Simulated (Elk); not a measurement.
## MoS2 in Elk: the effect of functional

Crystal: MoS2.

```
CELL_PARAMETERS angstrom
1.58000 0.91221 6.15000
-1.58000 0.91221 6.15000
0.00000 -1.82443 6.15000
ATOMIC_POSITIONS crystal
Mo 0.00000 0.00000 0.00000
S 0.41700 0.41700 0.41700
S 0.25000 0.25000 0.25000
```

Measurements of this composition are mostly on another form, of space group No. 194.

Alike in all runs:

* Program: Elk 11.2.3 (patched build)
* Task: band structure
* Potentials or basis: APW+lo
* rgkmax: 8
* k mesh: 10 × 10 × 10
* Occupations: fermi-dirac, width 0.05 eV
* Spin: no spin polarisation

```tsv
functional	gap on the mesh (eV)
PBEsol	0.91
LDA	0.88
TB-mBJ	?
```

Q: What does the run with functional TB-mBJ give?

A: gap on the mesh 1.17 eV.

Caveats: some core charge leaks from the spheres; this is a model potential without an energy functional, so only levels have meaning (some runs).

A k mesh can miss the band edges.

Wall-clock times with 3 atoms in the input: PBEsol band structure, 90 s; LDA band structure, 92 s; TB-mBJ band structure, 14 min. They ran on 8 threads of Intel Xeon Platinum 8259CL (Skylake/Cascade Lake). This isn't a like-for-like benchmark. The hosts were shared, so the times are rough.
